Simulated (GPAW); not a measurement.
# CdSe (Cadmoselite) (P6_3mc) in GPAW: relaxation of cell and atoms with r4SCAN

Aim: the relaxation of cell and atoms of CdSe (Cadmoselite) with r4SCAN.

Program: GPAW 26.7.0. These are calculated values, not measurements. Logs are shortened: lines on timing, memory, paths and dates and some standing lists are left out, and cuts for length are marked. The log counts tension as positive stress, the text compression.

## Step 1: The structure

It takes space group P6_3mc (No. 186, hexagonal). Conventional cell: a = 4.300 Å, b = 4.300 Å, c = 7.020 Å, α = 90.00°, β = 90.00°, γ = 120.00°. Cd (site symmetry 3m) is surrounded by 4 Se at 2.61 to 2.70 Å. Se (site symmetry 3m) is surrounded by 4 Cd at 2.61 to 2.70 Å.

## Step 2: Relaxation of cell and atoms, r4SCAN

run.py

```python
from ase.filters import FrechetCellFilter
from ase.io import read, write
from ase.optimize import BFGS
from gpaw import GPAW, PW

atoms = read('CdSe.xyz')

calc = GPAW(mode=PW(600),
            xc='MGGA_X_R4SCAN+MGGA_C_R2SCAN',
            kpts={'size': (5, 5, 3), 'gamma': True},
            occupations={'name': 'fermi-dirac', 'width': 0.05},
            nbands=31,
            convergence={'density': 1e-06, 'energy': 1e-06, 'eigenstates': 1e-10},
            maxiter=150,
            txt='gpaw.txt')
atoms.calc = calc
opt = BFGS(FrechetCellFilter(atoms), trajectory='relax.traj', logfile='-')
done = opt.run(fmax=0.05, steps=40)
calc.write('gs.gpw')
write('result.traj', atoms)
print('Converged:', done)
print('Cell:', atoms.cell.cellpar().round(4))
print('Volume:', round(atoms.get_volume(), 4))
print(atoms.get_scaled_positions().round(5))
```

CdSe.xyz

```xyz
4
Lattice="4.3000000000 0.0000000000 0.0000000000 -2.1500000000 3.7239092363 0.0000000000 0.0000000000 0.0000000000 7.0200000000" Properties=species:S:1:pos:R:3 pbc="T T T"
Cd     2.1500000002      1.2413030786      3.5100000000
Cd    -0.0000000002      2.4826061577      0.0000000000
Se     2.1500000002      1.2413030786      6.2127000000
Se    -0.0000000002      2.4826061577      2.7027000000
```

Potentials or basis: GPAW PAW data sets (gpaw-data 1.2.1), pw.

Launch:

```sh
> OMP_NUM_THREADS=1 python run.py
```

gpaw.txt:

```text
__  _  _
 | _ |_)|_||  |
 |__||  | ||/\| - 26.7.0

Input parameters:
  mode=PW(ecut=600.0),
  convergence={'density': 1e-06, 'energy': 1e-06, 'eigenstates': 1e-10},
  kpts=MonkhorstPack(size=(5, 5, 3), gamma=True),
  maxiter=150,
  nbands=31,
  occupations=Occupations(name='fermi-dirac', width=0.05),
  xc=XC(name='MGGA_X_R4SCAN+MGGA_C_R2SCAN')

Diagonalizing LCAO Hamiltonian
Converting LCAO to pw mode

            Se

        Se  Cd

        Cd

Atoms  # Å, Bohr magnetons
|   | symbol |         x |        y |        z |    initial magnetic moments |
|---|--------|-----------|----------|----------|-----------------------------|
| 0 |     Cd |  2.150000 | 1.241303 | 3.510000 | ( 0.0000,  0.0000,  0.0000) |
| 1 |     Cd | -0.000000 | 2.482606 | 0.000000 | ( 0.0000,  0.0000,  0.0000) |
| 2 |     Se |  2.150000 | 1.241303 | 6.212700 | ( 0.0000,  0.0000,  0.0000) |
| 3 |     Se | -0.000000 | 2.482606 | 2.702700 | ( 0.0000,  0.0000,  0.0000) |

Unit cell  # Å
| periodic |         x |        y |        z |  lengths |     angles |
|----------|-----------|----------|----------|----------|------------|
|      yes |  4.300000 | 0.000000 | 0.000000 | 4.300000 |  90.000000 |
|      yes | -2.150000 | 3.723909 | 0.000000 | 4.300000 |  90.000000 |
|      yes |  0.000000 | 0.000000 | 7.020000 | 7.020000 | 120.000000 |

Number of symmetries: 6
Symmetry operations  # r_c * U_cc + t_c -> r_c
|   | kind |            matrix            |
|---|------|------------------------------|
| 0 |  σ   |  1, 1, 0,  0,-1, 0,  0, 0, 1 |
| 1 |  E   |  1, 0, 0,  0, 1, 0,  0, 0, 1 |
| 2 |  C3  |  0, 1, 0, -1,-1, 0,  0, 0, 1 |
| 3 |  σ   |  0,-1, 0, -1, 0, 0,  0, 0, 1 |
| 4 |  σ   | -1, 0, 0,  1, 1, 0,  0, 0, 1 |
| 5 |  C3  | -1,-1, 0,  1, 0, 0,  0, 0, 1 |
[... 192 lines left out ...]
Gap: 1.056 eV
Transition (v -> c):
  (s=0, k=0, n=17, [0.00, 0.00, 0.00]) -> (s=0, k=0, n=18, [0.00, 0.00, 0.00])
No difference between direct/indirect transitions

Stress tensor  # eV/Ang^3
|         x |         y |        z |
|-----------|-----------|----------|
| -0.010036 |  0.000000 | 0.000000 |
| -0.000000 | -0.010036 | 0.000000 |
|  0.000000 |  0.000000 | 0.002663 |

Forces  # eV/Ang
|       x |        y |        z |
|---------|----------|----------|
| 0.00000 |  0.00000 |  0.27464 |  # Cd   0
| 0.00000 |  0.00000 |  0.27465 |  # Cd   1
| 0.00000 | -0.00000 | -0.30087 |  # Se   2
| 0.00000 |  0.00000 | -0.30088 |  # Se   3

Interpolating wave functions to new cell

            Se

        Se  Cd

        Cd

Atoms  # Å, Bohr magnetons
|   | symbol |         x |        y |        z |    initial magnetic moments |
|---|--------|-----------|----------|----------|-----------------------------|
| 0 |     Cd |  2.152167 | 1.242554 | 3.512984 | ( 0.0000,  0.0000,  0.0000) |
| 1 |     Cd | -0.000000 | 2.485108 | 0.003922 | ( 0.0000,  0.0000,  0.0000) |
| 2 |     Se |  2.152167 | 1.242554 | 6.206743 | ( 0.0000,  0.0000,  0.0000) |
| 3 |     Se | -0.000000 | 2.485108 | 2.697681 | ( 0.0000,  0.0000,  0.0000) |
[... 150 lines left out ...]
SCF iterations
|iter     | |      energy | eigst |  dens |
|---------|-|-------------|-------|-------|
|iter:   1| |  -91.179258 | -0.71 |       |
|iter:   2| |  -76.973820 | -1.01 | -1.62 |
|iter:   3| |  -76.980252 | -2.52 | -2.21 |
|iter:   4| |  -76.977672 | -3.75 | -2.28 |
|iter:   5| |  -76.976335 | -4.01 | -2.48 |
|iter:   6| |  -76.976345 | -4.55 | -2.87 |
|iter:   7| |  -76.976363c| -5.27 | -3.19 |
|iter:   8| |  -76.976364c| -6.21 | -3.52 |
|iter:   9| |  -76.976365c| -6.67 | -3.79 |
|iter:  10| |  -76.976365c| -7.91 | -4.04 |
|iter:  11| |  -76.976365c| -8.39 | -4.11 |
|iter:  12| |  -76.976365c| -7.88 | -4.18 |
|iter:  13| |  -76.976365c| -7.87 | -4.58 |
|iter:  14| |  -76.976365c| -9.08 | -5.21 |
|iter:  15| |  -76.976365c|-10.11c| -5.81 |
|iter:  16| |  -76.976365c|-11.12c| -6.50c|

Converged in 16 steps
Energy contributions relative to reference atoms: (reference = -436553.300934)

Energy contributions:
  Kinetic:          58.393247
  Coulomb:         -52.188146
  Zero:             -0.229801
  External:          0.000000
  Xc:              -82.951664
  Entropy:          -0.000001
  Spinorbit:         0.000000
  ----------------------------
  Free energy:     -76.976365
  Extrapolated:    -76.976365
[... 28 lines left out ...]
Gap: 1.049 eV
Transition (v -> c):
  (s=0, k=0, n=17, [0.00, 0.00, 0.00]) -> (s=0, k=0, n=18, [0.00, 0.00, 0.00])
No difference between direct/indirect transitions

Stress tensor  # eV/Ang^3
|         x |         y |        z |
|-----------|-----------|----------|
| -0.008515 |  0.000000 | 0.000000 |
|  0.000000 | -0.008515 | 0.000000 |
|  0.000000 |  0.000000 | 0.002001 |

Forces  # eV/Ang
|       x |        y |        z |
|---------|----------|----------|
| 0.00000 | -0.00000 |  0.23746 |  # Cd   0
| 0.00000 |  0.00000 |  0.23748 |  # Cd   1
| 0.00000 |  0.00000 | -0.25746 |  # Se   2
| 0.00000 |  0.00000 | -0.25749 |  # Se   3
[... 10 lines left out ...]
Atoms  # Å, Bohr magnetons
|   | symbol |         x |        y |        z |    initial magnetic moments |
|---|--------|-----------|----------|----------|-----------------------------|
| 0 |     Cd |  2.164953 | 1.249936 | 3.531523 | ( 0.0000,  0.0000,  0.0000) |
| 1 |     Cd | -0.000000 | 2.499873 | 0.027345 | ( 0.0000,  0.0000,  0.0000) |
| 2 |     Se |  2.164953 | 1.249936 | 6.172709 | ( 0.0000,  0.0000,  0.0000) |
| 3 |     Se | -0.000000 | 2.499873 | 2.668526 | ( 0.0000,  0.0000,  0.0000) |

Unit cell  # Å
| periodic |         x |         y |         z |  lengths |     angles |
|----------|-----------|-----------|-----------|----------|------------|
|      yes |  4.329907 | -0.000000 |  0.000000 | 4.329907 |  90.000000 |
|      yes | -2.164953 |  3.749809 | -0.000000 | 4.329907 |  90.000000 |
|      yes |  0.000000 | -0.000000 |  7.008360 | 7.008360 | 120.000000 |

Number of symmetries: 6
Symmetry operations  # r_c * U_cc + t_c -> r_c
|   | kind |            matrix            |
|---|------|------------------------------|
| 0 |  σ   |  1, 1, 0,  0,-1, 0,  0, 0, 1 |
| 1 |  E   |  1, 0, 0,  0, 1, 0,  0, 0, 1 |
| 2 |  C3  |  0, 1, 0, -1,-1, 0,  0, 0, 1 |
| 3 |  σ   |  0,-1, 0, -1, 0, 0,  0, 0, 1 |
| 4 |  σ   | -1, 0, 0,  1, 1, 0,  0, 0, 1 |
| 5 |  C3  | -1,-1, 0,  1, 0, 0,  0, 0, 1 |
[... 381 lines left out ...]
SCF iterations
|iter     | |      energy | eigst |  dens |
|---------|-|-------------|-------|-------|
|iter:   1| |  -91.230883 | -0.76 |       |
|iter:   2| |  -76.986354 | -1.02 | -1.60 |
|iter:   3| |  -76.994247 | -2.53 | -2.49 |
|iter:   4| |  -76.994057 | -3.91 | -2.64 |
|iter:   5| |  -76.993744 | -4.49 | -2.81 |
|iter:   6| |  -76.993739 | -5.15 | -3.12 |
|iter:   7| |  -76.993746c| -5.92 | -3.38 |
|iter:   8| |  -76.993750c| -6.72 | -3.62 |
|iter:   9| |  -76.993752c| -7.08 | -3.77 |
|iter:  10| |  -76.993752c| -8.21 | -3.90 |
|iter:  11| |  -76.993752c| -8.71 | -3.95 |
|iter:  12| |  -76.993751c| -7.55 | -4.01 |
|iter:  13| |  -76.993751c| -7.78 | -4.49 |
|iter:  14| |  -76.993751c| -9.09 | -5.21 |
|iter:  15| |  -76.993751c|-10.15c| -5.90 |
|iter:  16| |  -76.993751c|-10.15c| -6.42c|

Converged in 16 steps
Energy contributions relative to reference atoms: (reference = -436553.300934)

Energy contributions:
  Kinetic:          56.762791
  Coulomb:         -50.864123
  Zero:             -0.231260
  External:          0.000000
  Xc:              -82.661157
  Entropy:          -0.000002
  Spinorbit:         0.000000
  ----------------------------
  Free energy:     -76.993752
  Extrapolated:    -76.993751
[... 33 lines left out ...]
Stress tensor  # eV/Ang^3
|         x |         y |         z |
|-----------|-----------|-----------|
| -0.000568 |  0.000000 | -0.000000 |
|  0.000000 | -0.000568 |  0.000000 |
|  0.000000 |  0.000000 | -0.002452 |

Forces  # eV/Ang
|       x |       y |       z |
|---------|---------|---------|
| 0.00000 | 0.00000 | 0.01029 |  # Cd   0
| 0.00000 | 0.00000 | 0.01025 |  # Cd   1
| 0.00000 | 0.00000 | 0.01459 |  # Se   2
| 0.00000 | 0.00000 | 0.01464 |  # Se   3

Interpolating wave functions to new cell

            Se

            Cd
        Se

        Cd

Atoms  # Å, Bohr magnetons
|   | symbol |         x |        y |        z |    initial magnetic moments |
|---|--------|-----------|----------|----------|-----------------------------|
| 0 |     Cd |  2.164245 | 1.249527 | 3.532939 | ( 0.0000,  0.0000,  0.0000) |
| 1 |     Cd | -0.000000 | 2.499054 | 0.025704 | ( 0.0000,  0.0000,  0.0000) |
| 2 |     Se |  2.164245 | 1.249527 | 6.180947 | ( 0.0000,  0.0000,  0.0000) |
| 3 |     Se | -0.000000 | 2.499054 | 2.673712 | ( 0.0000,  0.0000,  0.0000) |

Unit cell  # Å
| periodic |         x |         y |        z |  lengths |     angles |
|----------|-----------|-----------|----------|----------|------------|
|      yes |  4.328489 | -0.000000 | 0.000000 | 4.328489 |  90.000000 |
|      yes | -2.164245 |  3.748581 | 0.000000 | 4.328489 |  90.000000 |
|      yes |  0.000000 |  0.000000 | 7.014471 | 7.014471 | 120.000000 |

Number of symmetries: 6
Symmetry operations  # r_c * U_cc + t_c -> r_c
|   | kind |            matrix            |
|---|------|------------------------------|
| 0 |  σ   |  1, 1, 0,  0,-1, 0,  0, 0, 1 |
| 1 |  E   |  1, 0, 0,  0, 1, 0,  0, 0, 1 |
| 2 |  C3  |  0, 1, 0, -1,-1, 0,  0, 0, 1 |
| 3 |  σ   |  0,-1, 0, -1, 0, 0,  0, 0, 1 |
| 4 |  σ   | -1, 0, 0,  1, 1, 0,  0, 0, 1 |
| 5 |  C3  | -1,-1, 0,  1, 0, 0,  0, 0, 1 |
[... 199 lines left out ...]
Stress tensor  # eV/Ang^3
|         x |         y |         z |
|-----------|-----------|-----------|
| -0.000575 | -0.000000 | -0.000000 |
|  0.000000 | -0.000575 |  0.000000 |
| -0.000000 |  0.000000 | -0.001932 |

Forces  # eV/Ang
|        x |        y |       z |
|----------|----------|---------|
|  0.00000 |  0.00000 | 0.01819 |  # Cd   0
| -0.00000 |  0.00000 | 0.01814 |  # Cd   1
|  0.00000 |  0.00000 | 0.00344 |  # Se   2
| -0.00000 | -0.00000 | 0.00350 |  # Se   3

Interpolating wave functions to new cell

            Se

            Cd
        Se
[... 227 lines left out ...]
Stress tensor  # eV/Ang^3
|         x |         y |         z |
|-----------|-----------|-----------|
| -0.000129 | -0.000000 |  0.000000 |
|  0.000000 | -0.000129 |  0.000000 |
|  0.000000 |  0.000000 | -0.000631 |

Forces  # eV/Ang
|        x |        y |        z |
|----------|----------|----------|
|  0.00000 |  0.00000 |  0.02675 |  # Cd   0
| -0.00000 |  0.00000 |  0.02677 |  # Cd   1
| -0.00000 | -0.00000 | -0.01326 |  # Se   2
| -0.00000 |  0.00000 | -0.01329 |  # Se   3

# Writing to gs.gpw (mode='')
```

It took 6.7 min on 1 thread of Intel Xeon Platinum 8488C (Sapphire Rapids), shared host; peak memory 0.87 GiB.

Results:

| Property | Result |
| --- | --- |
| Free energy | -76.9942 eV |
| Relaxed volume | 28.52 Å³/atom |
| Relaxed cell | a = 4.330 Å, b = 4.330 Å, c = 7.025 Å, α = 90.00°, β = 90.00°, γ = 120.00° |
| Space group after relaxing (to 0.05 Å) | P6_3mc (No. 186) |
| Energy gained by relaxing | 6.1 meV/atom |
| Ionic steps | 6 |
| Pressure after relaxing | 0.0 GPa |
| Largest force after relaxing | 0.027 eV/Å |
| Band gap on the k mesh | 1.00 eV, direct |

Forces on the atoms (eV/Å):
```
Cd   0.000  0.000  0.027
Cd   0.000  0.000  0.027
Se   0.000  0.000 -0.013
Se   0.000  0.000 -0.013
```

Stress tensor (GPa, compression positive):
```
0.02 0.00 0.00
0.00 0.02 0.00
0.00 0.00 0.10
```

Step by step:
| step | energy change (eV) | largest force (eV/Å) | pressure (GPa) | volume (Å³) |
| --- | --- | --- | --- | --- |
| 1 | 0.0000 | 0.3009 | 0.93 | 112.41 |
| 2 | -0.0066 | 0.2575 | 0.80 | 112.61 |
| 3 | -0.0238 | 0.0383 | 0.18 | 113.79 |
| 4 | -0.0240 | 0.0146 | 0.19 | 113.76 |
| 5 | -0.0242 | 0.0182 | 0.16 | 113.81 |
| 6 | -0.0245 | 0.0268 | 0.05 | 114.06 |

Final structure:
```
Cd Se
1.0
     4.32984    0.00000    0.00000
    -2.16492    3.74975    0.00000
     0.00000    0.00000    7.02534
Cd Se
2 2
Direct
  0.66667 0.33333 0.50379
  0.33333 0.66667 0.00379
  0.66667 0.33333 0.88137
  0.33333 0.66667 0.38137
```

Caveat: the real-space grid changes only in steps as the cell moves; the PAW data sets were made with another functional, which shifts forces and pressure a little. Zero-point motion and thermal expansion aren't in these numbers.
